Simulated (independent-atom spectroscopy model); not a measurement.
VCoSi: microprobe k-ratios

Material: VCoSi, density 6.242 g/cm³ (from a cell in the Crystallography Open Database). k-ratios are calculated against notional pure-element standards by Monte Carlo with 8000 tracks; absorption is included, secondary fluorescence is not, and H to Be give no line.

Input settings:

```yaml
task: "epma"
elements: ["V", "Co", "Si"]
counts: [1, 1, 1]
density: 6.242   # g/cm^3
beam_energy: 20.0   # keV
take_off_angle: 52.5   # deg
```

Beam 20 keV at normal incidence, take-off angle 52.5°.

| line | mass share (%) | k-ratio | k / mass fraction | escaping fraction | mean depth (nm) |
| --- | --- | --- | --- | --- | --- |
| V Kα | 36.9 | 0.352 | 0.95 | 0.95 | 410 |
| Co Kα | 42.7 | 0.402 | 0.94 | 0.95 | 370 |
| Si Kα | 20.4 | 0.144 | 0.71 | 0.57 | 470 |

Run: 0.91 s of CPU time on 1 thread of Intel(R) Xeon(R) Processor @ 2.60GHz (shared host), peak memory 0.87 GiB. The time includes the standards where they had not yet been cached.
